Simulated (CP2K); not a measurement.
## NbRu under changes of volume

One of the cells (16.139 Å³/atom); the others are scaled copies at fixed shape and fractional positions:

```xyz
2
Lattice="3.1840 0.0000 0.0000 0.0000 3.1840 0.0000 0.0000 0.0000 3.1840" Properties=species:S:1:pos:R:3 pbc="T T T"
Ru    1.5920    1.5920    1.5920
Nb    0.0000    0.0000    0.0000
```

- Program: CP2K 2026.2
- Functional: PBEsol
- Potentials or basis: POTENTIAL_UZH Ru GTH-PBE-q16, Nb GTH-PBE-q13; TZVP-MOLOPT-PBE-GTH basis
- Density cutoff: 6123 eV
- k mesh: 8 × 8 × 8
- Occupations: fermi-dirac, width 0.0259 eV
- Spin: no spin polarisation

```tsv
volume (Å³/atom)	energy over the lowest point (meV/atom)	pressure (GPa)
15.171	10.43	8.2
15.494	0.00	2.4
15.817	0.58	-2.7
16.139	?	?
16.462	30.11	-11.5
16.785	57.10	-15.2
17.108	91.16	-18.5
```

Q: What does the run at 16.139 Å³/atom give?

A: Energy over the lowest point 10.97 meV/atom; pressure -7.3 GPa.

Worked out: A Birch-Murnaghan fit of order 3 (a polynomial in V^(-2/3)) to the other rows has its minimum at 15.64 Å³/atom with B0 = V·E''(V) = 251 GPa and B' = 4.4. It gives 10.94 meV/atom at 16.139 Å³/atom, against the run's 10.97, and -dE/dV = -7.4 GPa, against -7.3.

Energies are extrapolated to zero smearing.

Caveats: the potentials were made for another functional, which shifts forces and pressure; the basis of atomic orbitals isn't converged, which shifts pressures, moduli and gaps.

Run times: 7 timed runs behind this (PBEsol single point; inputs of 2 atoms) took 51 to 87 s of wall time each (median 69 s), on one thread of AMD EPYC 7R32 (Zen 2). Launch command: `OMP_NUM_THREADS=1 cp2k.psmp -i nbru_eos.inp -o nbru_eos.out`. The hosts were shared with other jobs, which can slow a run.
